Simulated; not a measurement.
# KLaGeSe4 — 41K NMR of the central transition

Cell: a Materials Project structure (computed, not necessarily an observed phase), atoms as given.

Space group P2_1 (No. 4); a = 6.9997, b = 7.1258, c = 9.2011 Å, β = 107.64°.

```csv
site,Wyckoff,site symmetry,x,y,z
K,2a,1,0.7420,0.4917,0.9366
La,2a,1,0.7669,0.5029,0.4459
Ge,2a,1,0.2174,0.4709,0.3172
Se7,2a,1,0.5817,0.9177,0.4254
Se9,2a,1,0.0126,0.7448,0.2836
Se11,2a,1,0.0289,0.7279,0.7305
Se13,2a,1,0.4179,0.4674,0.1532
```

One atom of each set is listed.

Computed with an electronic-structure code: DFT, r2SCAN, plane waves and PAW, scalar-relativistic, 500 eV cutoff, Γ-centred 4×4×3 k-points, Fermi–Dirac smearing 0.02 eV.

41K has I = 3/2 and Q = 73.40 mb (Pyykkö 2018); at 23.5 T its Larmor frequency is ν₀ = 25.7 MHz. Only the quadrupole interaction is simulated: positions count from each site's isotropic chemical shift, and shift anisotropy, dipolar and J coupling are left out.

Simulated pattern of one K site (static powder, Gaussian broadening 0.5 kHz):

(offset (kHz), height): (-9.42, 0), (-8.79, 17), (-8.15, 46), (-7.51, 50), (-6.87, 53), (-6.23, 58), (-5.59, 65), (-4.96, 77), (-4.32, 100), (-3.68, 83), (-3.04, 70), (-2.40, 64), (-1.77, 61), (-1.13, 60), (-0.49, 59), (0.15, 54), (0.79, 50), (1.43, 55), (2.06, 68), (2.70, 98), (3.34, 66), (3.98, 47), (4.62, 16), (5.26, 0)

Problem. Which |C_Q| and η does the pattern imply?

Solution. The pattern spans 13.2 kHz before broadening and its centre of gravity is at -2.02 kHz, which fixes P_Q; the places of the horns and steps fix η. That gives P_Q = 1.44 MHz, |C_Q| = 1.41 MHz and η = 0.34. The sign of C_Q can't be read from the pattern.

The largest force is 0.3 eV/Å, so the atoms aren't at the calculated equilibrium and relaxing them would move these values.

The run took 4.6 min of wall time (4.6 min of CPU time) and 1.9 GiB at its peak, on 1 thread of Arm Neoverse V2 (aarch64; 8 cores open to the job, memory cap 2.5 GiB, no GPU), a shared host with a load of 0.5 a core.
